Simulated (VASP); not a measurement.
The system is NbRu.

```
Ru Nb
1.0
     3.00000    0.00000    0.00000
     0.00000    3.00000    0.00000
     0.00000    0.00000    3.38000
Ru Nb
1 1
Cartesian
  1.5000 1.5000 1.6900
  0.0000 0.0000 0.0000
```

```yaml
Program: VASP 6.6.1
Task: relaxation of cell and atoms
Functional: PBE
Potentials_or_basis: VASP PAW PBE potentials, release 64 (Ru_sv_GW, Nb_sv_GW)
Cutoff: 600 eV
k_mesh: 9 × 9 × 8
Occupations: fermi-dirac, width 0.05 eV
Spin: no spin polarisation
```

At the start: pressure 12.2 GPa; volume 15.21 Å³/atom.

Question: Where does the relaxation end?

Answer: Over 10 steps the energy falls by 27.6 meV/atom and the volume is 15.92 Å³/atom (+4.7 %); space group P4/mmm (No. 123, to 0.05 Å).

Step by step:
```tsv
step	energy change (eV)	largest force (eV/Å)	pressure (GPa)	volume (Å³)
1	0.0000	0.0000	12.24	30.42
2	0.2526	0.0000	-22.29	35.83
3	-0.0532	0.0000	-0.59	31.92
4	-0.0533	0.0000	-0.08	31.86
5	-0.0549	0.0000	-0.09	31.86
6	-0.0552	0.0000	-0.06	31.86
7	-0.0552	0.0000	-0.09	31.86
8	-0.0552	0.0000	-0.07	31.86
9	-0.0552	0.0000	0.14	31.83
10	-0.0552	0.0000	-0.01	31.85
```

Final structure:
```yaml
crystal:
  lattice:
    - [3.06271, 0.00000, 0.00000]
    - [0.00000, 3.06271, 0.00000]
    - [0.00000, 0.00000, 3.39505]
  atoms:
    - { symbol: Ru, position: [0.50000, 0.50000, 0.50000] }
    - { symbol: Nb, position: [0.00000, 0.00000, 0.00000] }
```

Run time: the PBE cell relaxation behind this (2 atoms in its input) took 2.9 min of wall time on one MPI rank of AMD EPYC 9R45 (Zen 5). Command: `mpirun -np 1 vasp_std > vasp.out`. The host was shared with other jobs, which can slow a run.
